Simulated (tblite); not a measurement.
# GFN1-xTB (tblite) on ZnSnP2: a test of settings

Aim: start from a run with usual settings and see what each changed setting does to the results.

Program: tblite 0.8.0. Level of theory: GFN1-xTB (tblite), atoms fixed, no spin polarisation. These are calculated values, not measurements.

## (1) The structure to begin with

It takes space group P-4m2 (No. 115, tetragonal). Conventional cell: a = 4.005 Å, b = 4.005 Å, c = 5.630 Å, α = 90.00°, β = 90.00°, γ = 90.00°. Zn (site symmetry -4m2) is surrounded by 4 P at 2.38 Å. Around Sn (site symmetry -4m2) lie 4 P at 2.52 Å. P (site symmetry 2mm) has 2 Zn at 2.38 Å and 2 Sn at 2.52 Å in its first shell of neighbours.

Coordinates:

```cif
data_structure
_symmetry_space_group_name_H-M 'P-4m2'
_symmetry_Int_Tables_number 115
_cell_length_a 4.0052
_cell_length_b 4.0052
_cell_length_c 5.6300
_cell_angle_alpha 90.000
_cell_angle_beta 90.000
_cell_angle_gamma 90.000
_cell_volume 90.31
loop_
_atom_site_label
_atom_site_type_symbol
_atom_site_symmetry_multiplicity
_atom_site_Wyckoff_symbol
_atom_site_fract_x
_atom_site_fract_y
_atom_site_fract_z
_atom_site_occupancy
Zn1 Zn 1 a 0.00000 0.00000 0.00000 1
Sn1 Sn 1 c 0.50000 0.50000 0.50000 1
P1 P 2 g 0.00000 0.50000 0.22692 1
```

The structure type (database structure) is imposed and need not be the compound's stable one.

## (2) The reference run

Input file run.py:

```python
import json
from ase import Atoms
from ase.build import make_supercell
from ase.units import Bohr, GPa, Hartree
from tblite.interface import Calculator

atoms = Atoms(['Zn', 'Sn', 'P', 'P'],
              cell=[[4.00522481, 0.0, 0.0], [0.0, 4.00522481, 0.0], [0.0, 0.0, 5.62996168]],
              scaled_positions=[[0.0, 0.0, 0.0], [0.5, 0.5, 0.5], [0.0, 0.5, 0.226920365], [0.5, 0.0, 0.773079635]],
              pbc=True)
cluster = make_supercell(atoms, [[3, 0, 0], [0, 3, 0], [0, 0, 2]])
calc = Calculator('GFN1-xTB', cluster.numbers, cluster.positions / Bohr, lattice=cluster.cell[:] / Bohr, periodic=cluster.pbc)
calc.set('temperature', 0.02 / Hartree)
calc.set('max-iter', 150)
res = calc.singlepoint()
levels = res.get('orbital-energies') * Hartree
nv = round(res.get('orbital-occupations').sum() / 2)
cells = len(cluster) // len(atoms)
out = {'energy_per_cell': res.get('energy') * Hartree / cells, 'homo': levels[nv - 1], 'lumo': levels[nv],
       'stress': (-res.get('virial') * Hartree / cluster.get_volume() / GPa).tolist(), 'charges': res.get('charges')[:len(atoms)].tolist(), 'electrons': 2 * nv / cells}
json.dump(out, open('results.json', 'w'))
for key, value in out.items():
    print(key, value)
```

Launch:

```bash
$ python run.py
```

The program printed:

```text
------------------------------------------------------------
  cycle        total energy    energy error   density error
------------------------------------------------------------
      1     -156.1648847017  -1.5604222E+02   4.4272249E-01
      2     -156.1430895816   2.1795120E-02   2.5609054E-01
      3     -155.6538618176   4.8922776E-01   2.2652982E-01
      4     -156.6222826033  -9.6842079E-01   1.5717894E-03
      5     -156.6223182948  -3.5691481E-05   1.1330908E-03
      6     -156.6221247310   1.9356372E-04   1.5487102E-03
      7     -156.6223314162  -2.0668513E-04   8.2206396E-05
      8     -156.6223317664  -3.5024979E-07   2.8784780E-05
      9     -156.6223317920  -2.5539180E-08   1.3156735E-05
------------------------------------------------------------

 total:                                   3.753 sec
energy_per_cell -236.77281835708396
homo -9.418406586225919
lumo -9.34085789862167
stress [[4.9225278639779315, 2.992172973467778e-07, -2.786776677274502e-08], [2.9921729735760745e-07, 4.922489655768405, 3.7273586929206033e-07], [-2.7867766564558295e-08, 3.727358691612083e-07, 4.547352614830602]]
charges [0.11538533047292243, 0.06255918940776237, -0.08897703667551805, -0.08895223514734231]
electrons 16.0
```

It took 4.3 s on 1 thread of Arm Neoverse V2, shared host; peak memory 0.14 GiB.

Gap 0.08 eV; pressure 4.8 GPa. The 72 atoms of the cluster fold only a few k-points onto the zone centre, so gap and energy may not be converged in the cluster's size.

## (3) Change: mixer-damping = 0.7

run.py, as its differences from that of step 2:

```diff
@@ -14,2 +14,3 @@
 calc.set('max-iter', 150)
+calc.set('mixer-damping', 0.7)
 res = calc.singlepoint()
```

Launch:

```bash
$ python run.py
```

The program printed:

```text
------------------------------------------------------------
  cycle        total energy    energy error   density error
------------------------------------------------------------
      1     -156.1648847017  -1.5604222E+02   4.4272249E-01
      2     -153.5313145026   2.6335702E+00   2.9249008E-01
      3     -151.3030594117   2.2282551E+00   4.2730690E-01
      4     -156.6079227260  -5.3048633E+00   2.5870279E-02
      5     -156.6222784549  -1.4355729E-02   4.1373784E-03
      6     -156.6221995878   7.8867086E-05   2.7198474E-03
      7     -156.6192678315   2.9317563E-03   6.1945219E-03
      8     -156.6222475399  -2.9797084E-03   1.2457840E-03
      9     -156.6223307612  -8.3221326E-05   1.1388633E-04
     10     -156.6223237332   7.0280224E-06   3.0272801E-04
     11     -156.6223314576  -7.7244082E-06   6.6049251E-05
     12     -156.6223317433  -2.8568937E-07   2.8763481E-05
     13     -156.6223317815  -3.8193065E-08   1.6186167E-05
------------------------------------------------------------

 total:                                   4.157 sec
energy_per_cell -236.77281834124338
homo -9.41841180396649
lumo -9.340858280461672
stress [[4.922531075488236, 2.991988155521294e-07, -2.7771920462438203e-08], [2.9919881551411085e-07, 4.922525802130837, 3.7282028985791866e-07], [-2.7771920524079835e-08, 3.728202897642845e-07, 4.547366365645629]]
charges [0.11538382832043148, 0.06253563471473825, -0.08896289729321313, -0.08897513405785545]
electrons 16.0
```

Run time: 4.7 s. Hardware: 1 thread of Arm Neoverse V2, shared host; peak memory 0.14 GiB.

Against the reference run the gap moves by 0.00 eV and the energy by 0.0 meV/atom.

## (4) Change: method = IPEA1-xTB

run.py, as its differences from that of step 3:

```diff
@@ -11,6 +11,5 @@
 cluster = make_supercell(atoms, [[3, 0, 0], [0, 3, 0], [0, 0, 2]])
-calc = Calculator('GFN1-xTB', cluster.numbers, cluster.positions / Bohr, lattice=cluster.cell[:] / Bohr, periodic=cluster.pbc)
+calc = Calculator('IPEA1-xTB', cluster.numbers, cluster.positions / Bohr, lattice=cluster.cell[:] / Bohr, periodic=cluster.pbc)
 calc.set('temperature', 0.02 / Hartree)
 calc.set('max-iter', 150)
-calc.set('mixer-damping', 0.7)
 res = calc.singlepoint()
```

Launch:

```bash
$ python run.py
```

The program printed:

```text
------------------------------------------------------------
  cycle        total energy    energy error   density error
------------------------------------------------------------
      1     -150.4377240872  -1.5060538E+02   5.6808224E-01
      2     -150.8770573722  -4.3933328E-01   3.3704784E-01
      3     -150.8169636349   6.0093737E-02   2.3850194E-01
      4     -151.6307619534  -8.1379832E-01   3.5372660E-02
      5     -151.6707942280  -4.0032275E-02   6.6168864E-03
      6     -151.6706683689   1.2585917E-04   3.3225535E-03
      7     -151.6710001667  -3.3179789E-04   3.9203844E-05
      8     -151.6710002164  -4.9657359E-08   3.2645065E-06
------------------------------------------------------------

 total:                                   3.843 sec
energy_per_cell -229.28767419946897
homo -10.440912757841485
lumo -9.386313440605875
stress [[2.817545479570259, -1.9782279540846465e-13, 1.0147312974028086e-12], [-1.9776504310322793e-13, 2.81754547956923, 2.772826920658851e-13], [1.0143640932298929e-12, 2.772653621604181e-13, 3.453313555521144]]
charges [0.1360655314661663, 0.12382030529162133, -0.12994291838349428, -0.1299429183784249]
electrons 16.0
```

Run time: 4.5 s. Hardware: 1 thread of Arm Neoverse V2, shared host; peak memory 0.14 GiB.

Totals of another method or basis aren't compared here.

## (5) Change: mixer-damping = 0.1

run.py, as its differences from that of step 4:

```diff
@@ -11,5 +11,6 @@
 cluster = make_supercell(atoms, [[3, 0, 0], [0, 3, 0], [0, 0, 2]])
-calc = Calculator('IPEA1-xTB', cluster.numbers, cluster.positions / Bohr, lattice=cluster.cell[:] / Bohr, periodic=cluster.pbc)
+calc = Calculator('GFN1-xTB', cluster.numbers, cluster.positions / Bohr, lattice=cluster.cell[:] / Bohr, periodic=cluster.pbc)
 calc.set('temperature', 0.02 / Hartree)
 calc.set('max-iter', 150)
+calc.set('mixer-damping', 0.1)
 res = calc.singlepoint()
```

Launch:

```bash
$ python run.py
```

The program printed:

```text
------------------------------------------------------------
  cycle        total energy    energy error   density error
------------------------------------------------------------
      1     -156.1648847017  -1.5604222E+02   4.4272249E-01
      2     -156.4967140462  -3.3182934E-01   3.8276859E-01
      3     -156.3720632663   1.2465078E-01   1.9361117E-01
      4     -156.6090684201  -2.3700515E-01   2.5509467E-02
      5     -156.6194010619  -1.0332642E-02   1.2333620E-02
      6     -156.6223294567  -2.9283948E-03   9.1878787E-04
      7     -156.6223226342   6.8224408E-06   6.2186714E-04
      8     -156.6223317962  -9.1619950E-06   1.8266484E-05
      9     -156.6223318034  -7.1814270E-09   3.0329075E-06
------------------------------------------------------------

 total:                                   3.754 sec
energy_per_cell -236.7728183744038
homo -9.418416474945921
lumo -9.340862966963252
stress [[4.922535327978613, 2.9914251974188476e-07, -2.7974267856061606e-08], [2.9914251971549656e-07, 4.922532472104773, 3.728002487945957e-07], [-2.7974267913050998e-08, 3.728002488149406e-07, 4.547371436411744]]
charges [0.11537910737795132, 0.0625582750088243, -0.08896967517761938, -0.08896948248279335]
electrons 16.0
```

It took 4.3 s on 1 thread of Arm Neoverse V2, shared host; peak memory 0.14 GiB.

Against the reference run the gap moves by 0.00 eV and the energy by 0.0 meV/atom.

## (6) Change: charge = -2.0

run.py, as its differences from that of step 5:

```diff
@@ -11,6 +11,5 @@
 cluster = make_supercell(atoms, [[3, 0, 0], [0, 3, 0], [0, 0, 2]])
-calc = Calculator('GFN1-xTB', cluster.numbers, cluster.positions / Bohr, lattice=cluster.cell[:] / Bohr, periodic=cluster.pbc)
+calc = Calculator('GFN1-xTB', cluster.numbers, cluster.positions / Bohr, lattice=cluster.cell[:] / Bohr, charge=-2.0, periodic=cluster.pbc)
 calc.set('temperature', 0.02 / Hartree)
 calc.set('max-iter', 150)
-calc.set('mixer-damping', 0.1)
 res = calc.singlepoint()
```

Launch:

```bash
$ python run.py
```

The program printed:

```text
------------------------------------------------------------
  cycle        total energy    energy error   density error
------------------------------------------------------------
      1     -156.7050014873  -1.5658233E+02   4.6001285E-01
      2     -156.7395126959  -3.4511209E-02   2.6320371E-01
      3     -156.3423694468   3.9714325E-01   2.3206361E-01
      4     -157.2761532654  -9.3378382E-01   3.1102098E-03
      5     -157.2761455576   7.7078353E-06   1.1923460E-03
      6     -157.2758606745   2.8488303E-04   1.9011964E-03
      7     -157.2761598882  -2.9921365E-04   1.3622912E-04
      8     -157.2761608587  -9.7056662E-07   7.5506400E-05
      9     -157.2761612914  -4.3263847E-07   2.1899493E-05
     10     -157.2761613223  -3.0899145E-08   5.7559089E-06
------------------------------------------------------------

 total:                                   3.862 sec
energy_per_cell -237.761241009507
homo -8.466870653277454
lumo -7.47729029875605
stress [[5.019063791670171, 1.8731945788964675e-07, -3.9878480205462127e-07], [1.8731945790276224e-07, 5.019053906047838, 1.1891147524560913e-07], [-3.9878480189757824e-07, 1.1891147546830788e-07, 5.085677015386787]]
charges [0.12493440844863668, 0.02510634562451966, -0.13058325538304336, -0.13058109685905572]
electrons 16.11111111111111
```

Wall time 4.5 s (1 thread of Arm Neoverse V2, shared host); peak memory 0.14 GiB.

A charged periodic cell is another system, so nothing is compared.

## (7) Change: cluster = 1x1x1

run.py, as its differences from that of step 6:

```diff
@@ -10,4 +10,4 @@
               pbc=True)
-cluster = make_supercell(atoms, [[3, 0, 0], [0, 3, 0], [0, 0, 2]])
-calc = Calculator('GFN1-xTB', cluster.numbers, cluster.positions / Bohr, lattice=cluster.cell[:] / Bohr, charge=-2.0, periodic=cluster.pbc)
+cluster = make_supercell(atoms, [[1, 0, 0], [0, 1, 0], [0, 0, 1]])
+calc = Calculator('GFN1-xTB', cluster.numbers, cluster.positions / Bohr, lattice=cluster.cell[:] / Bohr, periodic=cluster.pbc)
 calc.set('temperature', 0.02 / Hartree)
```

Launch:

```bash
$ python run.py
```

The program printed:

```text
------------------------------------------------------------
  cycle        total energy    energy error   density error
------------------------------------------------------------
      1     -8.127800321569  -8.1209854E+00   5.5962888E-01
      2     -8.186966297536  -5.9165976E-02   2.3945237E-01
      3     -8.228097266902  -4.1130969E-02   2.3080165E-01
      4     -8.256607827737  -2.8510561E-02   3.7715300E-02
      5     -8.256956069433  -3.4824170E-04   1.9887801E-03
      6     -8.256872680164   8.3389269E-05   6.8843439E-03
      7     -8.256961015115  -8.8334951E-05   5.5500203E-04
      8     -8.256961208921  -1.9380582E-07   5.1641258E-05
      9     -8.256961211465  -2.5445228E-09   3.5524755E-06
------------------------------------------------------------

 total:                                   0.173 sec
energy_per_cell -224.68335891340584
homo -9.605708993580292
lumo -9.514272663629665
stress [[56.43974108082094, 2.9491051962392564e-06, 1.811556834941363e-06], [2.949105196402825e-06, 56.43973289145046, 4.116198731214568e-06], [1.8115568347007453e-06, 4.116198735528184e-06, 28.817642586129036]]
charges [0.23235483116915212, 0.12481897089281563, -0.17858945077381855, -0.1785843512852429]
electrons 16.0
```

Run time: 0.77 s. Hardware: 1 thread of Arm Neoverse V2, shared host; peak memory 0.096 GiB.

Against the reference run the gap moves by +0.01 eV and the energy by +3022.4 meV/atom. One cell at the zone centre alone can't describe the crystal.

## (8) Results

| change | ends | gap (eV) | energy (meV/atom) | pressure (GPa) | time |
| --- | --- | --- | --- | --- | --- |
| none | converged | 0.08 | 0 | 4.8 | 4.3 s |
| mixer-damping = 0.7 | converged | 0.00 | 0.0 | 0.0 | 4.7 s |
| method = IPEA1-xTB | converged | +0.98 | – | -1.8 | 4.5 s |
| mixer-damping = 0.1 | converged | 0.00 | 0.0 | 0.0 | 4.3 s |
| charge = -2.0 | converged | – | – | – | 4.5 s |
| cluster = 1x1x1 | converged | +0.01 | +3022.4 | +42.4 | 0.77 s |

The first row holds values, the others changes from it. Keys are the program's: temperature in eV (tblite) or K (CP2K), cutoffs in Ry, CUTOFP in Å. Among the numerical settings, cluster = 1x1x1 moves the energy most (+3022.4 meV/atom). The runs test settings. The reference's gap and pressure are those of this cheap level and cell, not checked here against a higher level, and such methods can miss a gap or a metal outright.
